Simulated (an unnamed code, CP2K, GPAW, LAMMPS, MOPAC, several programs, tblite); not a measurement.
# What cheap methods get right for Zn2SeS, part 2 of 2

Zn2SeS is computed with 12 methods, from the cheapest up to r2SCAN.

Several programs; a static lattice, no spin polarisation. The steps go on from the part before.

**6. coarse PBE (low cutoff and mesh, the unnamed code)**

Contents of input.yaml:

```yaml
crystal:
  lattice:
    - [3.9090792117, 0.0, 0.0]
    - [0.0, 3.9090792117, 0.0]
    - [0.0, 0.0, 5.5226479056]
  atoms:
    - { symbol: Zn, position: [0.5, 0.0, 0.7629112388] }
    - { symbol: Zn, position: [0.0, 0.5, 0.2370887612] }
    - { symbol: Se, position: [0.0, 0.0, 0.5] }
    - { symbol: S, position: [0.5, 0.5, 0.0] }
kpoints:
  mp_grid: { grid: [2, 2, 2] }
  band_path:
    path:
      - [0.0, 0.0, 0.0]
      - [0.0, 0.5, 0.0]
      - [0.5, 0.5, 0.0]
      - [0.0, 0.0, 0.5]
      - [0.0, 0.5, 0.5]
      - [0.5, 0.5, 0.5]
    npoints: 1
hamiltonian:
  xc: pbe
scf:
  occupations: { method: fermi_dirac, width: 0.02 }
  n_extra_bands: 5
output:
  forces: true
  stress: true
  eigenvalues: true
basis:
  ecutwfc: 260
```

Started as:

```
$ dft run input.yaml --threads 2 --pin off --max-ram 2764MiB --backend cpu --events-out ev --progress --plain --runs-dir out
```

The log of the run, shortened:

```text
Warning: basis.ecutwfc = 260 eV is below the records' recommended 420 eV, and the density's cutoff is lower with it unless basis.ecutrho_ratio is high enough to keep the records' density cutoff: compare with a run at a higher cutoff
Warning: RAYON_NUM_THREADS=2 ignored (pool sized by the plan → 2); use --threads N
scf.n_extra_bands = 5 over 23 filled bands (N_el = 46.0): the run solves 28 bands
[...]
Pseudopotentials: kind: paw
Pseudopotential: Zn, paw, valence charge 12, recommended cutoff 420 eV (normal), Zn.paw
Pseudopotential: Se, paw, valence charge 16, recommended cutoff 420 eV (normal), Se.paw
Pseudopotential: S, paw, valence charge 6, recommended cutoff 420 eV (normal), S.paw
Functional definition: PBE
[...]
Crystal: 4 atoms, lattice volume = 84.391 Å³
Basis set: ecut = 260 eV, 799 PW (Γ), exchange–correlation on 48×48×60 points (8 copies of the dense FFT grid, shifted against one another)
Bands: 28, of which v1, the nominal top of the filled ones, is band 23 counted from 1 (22 counted from 0)
Symmetry: 8 space group operations
Space group: P-4m2 (ITA 115), of the structure as read, at distance tolerance 4.4e-5 Å
k-points: 6 of 8
[...]
SCF iter   1: F=—  HF=-13009.719678 eV  |F-HF|=—  |Δ(HF+E_count)|=         —  Δρ=1.02e-2  dr2=7.80e-2  ethr=1.77e-3  ⟨swp⟩=6.5  Hψ=720  notcnv=0
[...]
SCF iter   8: F=-13009.535388 eV  HF=-13009.535388 eV  |F-HF|=8.26e-8  |Δ(HF+E_count)|=   1.39e-6  Δρ=5.95e-6  dr2=3.72e-8  ethr=2.17e-10  ⟨swp⟩=8.0  Hψ=751  notcnv=0
[...]
NSCF: frozen V_eff on 6 k-points
SCF converged after 8 iterations
Free energy (F): -13009.535388 eV
[...]
E sigma→0 (E₀):  -13009.535388 eV
Fermi energy:    7.333709 eV
[...]
--- Forces (eV/Å), atoms counted from 1 ---
  atom   1  Zn     0.00000000     0.00000000    -0.03503173
  atom   2  Zn     0.00000000     0.00000000     0.03503173
  atom   3  Se     0.00000000     0.00000000     0.00000000
  atom   4  S     -0.00000000     0.00000000     0.00000000
[...]
--- Stress (GPa, compression-positive) ---
        6.589269       0.000000      -0.000000
        0.000000       6.589269       0.000000
       -0.000000       0.000000       2.243647
  P = ⅓ Tr σ = 5.1407 GPa (51.407 kbar)
--- Band table (eV; the first three rows and the last of 6) ---
[... band rows left out ...]
[...]
```

Wall time 0.84 s (2 threads of Arm Neoverse V1, shared host); peak memory 0.29 GiB.

Gap 1.60 eV; pressure 5.1 GPa.

Further single points at scaled volumes (the reference cell, shape and fractional coordinates held; logs not shown):

```csv
volume (Å³/atom),"energy (meV/atom, from the lowest)"
19.41,169.0
20.25,68.7
21.10,17.6
21.94,17.2
22.79,0.0
23.63,8.4
```

No fit is made from these points.

**7. GLLB-SC (model potential, GPAW 26.7.0)**

GLLB-SC adds a derivative discontinuity to the Kohn-Sham gap; it has no energy to relax with.

Contents of run.py:

```python
import json
from ase import Atoms
from gpaw import GPAW, PW, FermiDirac

atoms = Atoms(['Zn', 'Zn', 'Se', 'S'],
              cell=[[3.909079, 0.0, 0.0], [0.0, 3.909079, 0.0], [0.0, 0.0, 5.522648]],
              scaled_positions=[[0.5, 0.0, 0.762911], [0.0, 0.5, 0.237089], [-0.0, 0.0, 0.5], [0.5, 0.5, -0.0]],
              pbc=True)
calc = GPAW(mode=PW(400), xc='GLLBSC', kpts={'size': (4, 4, 4), 'gamma': True},
            occupations=FermiDirac(0.02), maxiter=100, legacy_gpaw=True, txt='gpaw.txt')
atoms.calc = calc
res = {'energy': atoms.get_potential_energy(force_consistent=True)}
res['electrons'] = calc.get_number_of_electrons()
res['k'] = calc.get_ibz_k_points().tolist()
res['levels'] = [calc.get_eigenvalues(kpt=i).tolist() for i in range(len(res['k']))]
points = [[0.0, 0.0, 0.0], [0.0, 0.5, 0.0], [0.5, 0.5, 0.0], [0.0, 0.0, 0.5], [0.0, 0.5, 0.5], [0.5, 0.5, 0.5]]
bands = calc.fixed_density(kpts=points, symmetry='off', nbands=round(res['electrons']) // 2 + 6, convergence={'bands': -2}, txt='bands.txt')
res['points'] = [bands.get_eigenvalues(kpt=i).tolist() for i in range(len(points))]
homo, lumo = bands.get_homo_lumo()
potential = calc.hamiltonian.xc.response.calculate_discontinuity_potential(homo, lumo)
res['discontinuity'] = bands.hamiltonian.xc.response.calculate_discontinuity(potential)
json.dump(res, open('results.json', 'w'))
print('free energy (eV):', round(res['energy'], 5))
```

Started as:

```
$ python run.py
```

The log of the run, shortened:

```text
[...]
  mode: {ecut: 400.0,
[...]
    cutoffs:
[...]
  Cutoff energy: 400.000 eV
[...]
  Total Charge: 0.000000
[...]
Number of atoms: 4
[...]
Number of bands in calculation: 26
Number of valence electrons: 36
[...]
iter:   1   -14.830969
[...]
iter:  17   -13.631260c  -8.14c -4.65c
Converged after 17 iterations.
Dipole moment: (-0.000000, -0.000000, -0.000000) |e|*Ang
Energy contributions relative to reference atoms: (reference = -174541.841941)
Kinetic:        +98.397138
Potential:      -88.965829
External:        +0.000000
XC:             -23.644488
Entropy (-ST):   +0.000000
Local:           +0.581918
SIC:             +0.000000
--------------------------
Free energy:    -13.631260
Extrapolated:   -13.631260
GLLBSC response reference energy: 2.50992 eV (from HOMO)
[...]
 Kpt  Band  Eigenvalues  Occupancy
  0    16      2.50971    2.00000
  0    17      2.50971    2.00000
  0    18      4.51963    0.00000
  0    19      6.08156    0.00000
  1    16      2.13132    2.00000
  1    17      2.13132    2.00000
  1    18      5.69691    0.00000
  1    19      6.34222    0.00000
Fermi level: 3.47077
Gap: 2.010 eV
Transition (v -> c):
  (s=0, k=0, n=17, [0.00, 0.00, 0.00]) -> (s=0, k=0, n=18, [0.00, 0.00, 0.00])
No difference between direct/indirect transitions
free energy (eV): -13.63126
```

Kohn-Sham gap 2.01 eV; with the derivative discontinuity of 0.81 eV the gap is 2.82 eV.

**8. PBE (plane waves, the unnamed code)**

input.yaml: that of step 6 with these lines changed.

```diff
@@ -11,3 +11,3 @@
 kpoints:
-  mp_grid: { grid: [2, 2, 2] }
+  mp_grid: { grid: [6, 6, 6] }
   band_path:
@@ -24,3 +24,3 @@
 scf:
-  occupations: { method: fermi_dirac, width: 0.02 }
+  occupations: { method: fixed }
   n_extra_bands: 5
@@ -30,3 +30 @@
   eigenvalues: true
-basis:
-  ecutwfc: 260
```

Started as:

```
$ dft run input.yaml --threads 2 --pin off --max-ram 2764MiB --backend cpu --events-out ev --progress --plain --runs-dir out
```

The log of the run, shortened:

```text
Warning: RAYON_NUM_THREADS=2 ignored (pool sized by the plan → 2); use --threads N
scf.n_extra_bands = 5 over 23 filled bands (N_el = 46.0): the run solves 28 bands
[...]
[... 5 set-up lines as earlier in the session ...]
[...]
Crystal: 4 atoms, lattice volume = 84.391 Å³
Basis set: ecut = 420 eV, 1675 PW (Γ), exchange–correlation on 54×54×80 points (8 copies of the dense FFT grid, shifted against one another)
Bands: 28, of which v1, the nominal top of the filled ones, is band 23 counted from 1 (22 counted from 0)
[... 2 set-up lines as earlier in the session ...]
[...]
SCF iter   1: F=—  HF=-13012.208535 eV  |F-HF|=—  |Δ(HF+E_count)|=         —  Δρ=6.85e-4  dr2=5.35e-4  ethr=1.77e-3  ⟨swp⟩=4.8  Hψ=4517  notcnv=0  defer=115
[...]
SCF iter   7: F=-13012.208360 eV  HF=-13012.208360 eV  |F-HF|=5.83e-8  |Δ(HF+E_count)|=   4.33e-7  Δρ=6.80e-6  dr2=7.55e-8  ethr=2.17e-10  ⟨swp⟩=8.1  Hψ=6757  notcnv=0
[...]
NSCF: frozen V_eff on 6 k-points
SCF converged after 7 iterations
Free energy (F): -13012.208360 eV
[...]
E sigma→0 (E₀):  -13012.208360 eV
Fermi energy:    6.450416 eV
[...]
--- Forces (eV/Å), atoms counted from 1 ---
  atom   1  Zn    -0.00000000     0.00000000     0.02235902
  atom   2  Zn    -0.00000000     0.00000000    -0.02235902
  atom   3  Se     0.00000000     0.00000000     0.00000000
  atom   4  S      0.00000000     0.00000000     0.00000000
[...]
--- Stress (GPa, compression-positive) ---
        2.243543       0.000000      -0.000000
        0.000000       2.243543       0.000000
       -0.000000       0.000000       2.250022
  P = ⅓ Tr σ = 2.2457 GPa (22.457 kbar)
--- Band table (eV; the first three rows and the last of 40) ---
[... band rows left out ...]
[...]
```

Run time: 6.6 s. Hardware: 2 threads of Arm Neoverse V1, shared host; peak memory 0.36 GiB.

Gap 1.62 eV; pressure 2.2 GPa.

An earlier relaxation at this level, not shown, gives 21.80 Å³ an atom.

Further single points at scaled volumes (its own cell, shape and fractional coordinates held; logs not shown):

```csv
volume (Å³/atom),"energy (meV/atom, from the lowest)"
20.49,17.6
21.14,4.2
21.80,0.0
22.45,3.5
23.10,13.5
```

A third-order Birch-Murnaghan fit gives V₀ = 21.81 Å³ an atom and B₀ = 63 GPa, with shape and fractional coordinates held.

**9. r2SCAN (plane waves, the unnamed code)**

input.yaml: that of step 8 with these lines changed.

```diff
@@ -22,3 +22,3 @@
 hamiltonian:
-  xc: pbe
+  xc: r2scan
 scf:
```

Started as:

```
$ dft run input.yaml --threads 2 --pin off --max-ram 2764MiB --backend cpu --events-out ev --progress --plain --runs-dir out
```

The log of the run, shortened:

```text
Warning: RAYON_NUM_THREADS=2 ignored (pool sized by the plan → 2); use --threads N
scf.n_extra_bands = 5 over 23 filled bands (N_el = 46.0): the run solves 28 bands
[...]
[... 1 set-up line as earlier in the session ...]
Pseudopotential: Zn, paw, valence charge 12, recommended cutoff 500 eV (meta_gga), Zn.paw
Pseudopotential: Se, paw, valence charge 16, recommended cutoff 500 eV (meta_gga), Se.paw
Pseudopotential: S, paw, valence charge 6, recommended cutoff 500 eV (meta_gga), S.paw
Functional definition: r2SCAN
[...]
Crystal: 4 atoms, lattice volume = 84.391 Å³
Basis set: ecut = 500 eV, 2157 PW (Γ), exchange–correlation on 120×120×180 points (64 copies of the dense FFT grid, shifted against one another)
Bands: 28, of which v1, the nominal top of the filled ones, is band 23 counted from 1 (22 counted from 0)
[... 2 set-up lines as earlier in the session ...]
[...]
SCF iter   8: F=-13038.907035 eV  HF=-13038.907035 eV  |F-HF|=5.74e-9  |Δ(HF+E_count)|=   2.26e-7  Δρ=7.70e-6  dr2=3.92e-8  dr2_τ=4.46e-10  ethr=2.17e-10  ⟨swp⟩=9.8  Hψ=6228  notcnv=0
[...]
NSCF: frozen V_eff on 6 k-points
SCF converged after 8 iterations
Free energy (F): -13038.907035 eV
[...]
E sigma→0 (E₀):  -13038.907035 eV
Fermi energy:    6.155364 eV
[...]
--- Forces (eV/Å), atoms counted from 1 ---
  atom   1  Zn     0.00000000     0.00000000     0.00136232
  atom   2  Zn    -0.00000000     0.00000000    -0.00136232
  atom   3  Se     0.00000000     0.00000000     0.00000000
  atom   4  S      0.00000000     0.00000000     0.00000000
[...]
--- Stress (GPa, compression-positive) ---
        0.026885       0.000000      -0.000000
        0.000000       0.026885       0.000000
       -0.000000       0.000000       0.024322
  P = ⅓ Tr σ = 0.0260 GPa (0.260 kbar)
--- Band table (eV; the first three rows and the last of 40) ---
[... band rows left out ...]
[...]
```

It took 15 s on 2 threads of Arm Neoverse V1, shared host; peak memory 0.51 GiB.

Gap 2.17 eV; pressure 0.0 GPa.

An earlier relaxation at this level, not shown, gives 21.10 Å³ an atom.

Further single points at scaled volumes (its own cell, shape and fractional coordinates held; logs not shown):

| volume (Å³/atom) | energy (meV/atom, from the lowest) |
| --- | --- |
| 19.83 | 19.2 |
| 20.46 | 4.6 |
| 21.10 | 0.0 |
| 21.73 | 3.9 |
| 22.36 | 15.1 |

A third-order Birch-Murnaghan fit gives V₀ = 21.11 Å³ an atom and B₀ = 72 GPa, with shape and fractional coordinates held.

**10. Cost against accuracy**

Run the same way but not shown above: PM7, GFN1-xTB (tblite), PBE/DZVP, PBE/single-zeta, PBE/SZV.

Gap and time are those of the single point on the reference cell; the volume comes from each method's relaxation, or else from its energy curve; the modulus is at fixed shape. Times are rough (shared host). GLLB-SC's gap includes its derivative discontinuity.

```
           method                 kind  gap (eV)  volume (Å³/atom)  B₀ (GPa)  atoms computed  CPU time
  CdTeZnSeHgS0.sw          force field         –             21.48        85               4         –
              PM6       semi-empirical      2.56                 –         –              72         –
              PM7       semi-empirical      2.34             21.63        80              72         –
GFN1-xTB (tblite)        tight binding      0.00                 –         –              72         –
GFN2-xTB (tblite)        tight binding      2.56             22.92        40              72         –
         PBE/DZVP          small basis      1.61             21.97        66               4         –
  PBE/single-zeta          small basis      1.54                 –         –               4         –
          PBE/SZV          small basis      1.94             21.96        79               4         –
       coarse PBE  low cutoff and mesh      1.60                 –         –               4     1.5 s
          GLLB-SC      model potential      2.82                 –         –               4         –
              PBE          plane waves      1.62             21.80        63               4      13 s
           r2SCAN          plane waves      2.17             21.10        72               4      30 s
```

**11. Summary of results**

The summary covers parts 1 to 2.

| quantity | value |
| --- | --- |
| r2SCAN | gap 2.17 eV, 21.10 Å³/atom, B₀ 72 GPa |
| gap: nearest and farthest of the other methods | PM7 (+0.17 eV), GFN1-xTB (tblite) (-2.17 eV) |
| volume: nearest and farthest of the other methods | CdTeZnSeHgS0.sw (+1.8 %), GFN2-xTB (tblite) (+8.6 %) |
| bulk modulus: nearest and farthest of the other methods | PBE/DZVP (-8 %), GFN2-xTB (tblite) (-44 %) |

What this shows: For the gap, of the 9 methods compared (full PBE left aside), PM7 comes nearest to r2SCAN and GFN1-xTB (tblite) is farthest. Among the 5 methods compared for the volume (full PBE left aside), CdTeZnSeHgS0.sw is nearest to r2SCAN and GFN2-xTB (tblite) farthest. Among the 5 methods compared for the bulk modulus (full PBE left aside), PBE/DZVP is nearest to r2SCAN and GFN2-xTB (tblite) farthest. Classical potentials are fitted to lattice constants of common crystals, so a close volume there is built in, not predicted. A minimal basis or a coarse cutoff and mesh shifts results by its own error, so closeness to r2SCAN can be chance. Cluster runs see only the k-points that fold onto the zone centre, so their gaps can miss the band edges. GLLB-SC is compared with its derivative discontinuity added. No volume is given for PM6, GFN1-xTB (tblite), PBE/single-zeta, coarse PBE, which can hide a larger miss. GFN1-xTB (tblite) disagrees with r2SCAN even on whether there is a gap. r2SCAN is a yardstick, not the truth: it usually gives gaps below the measured ones.
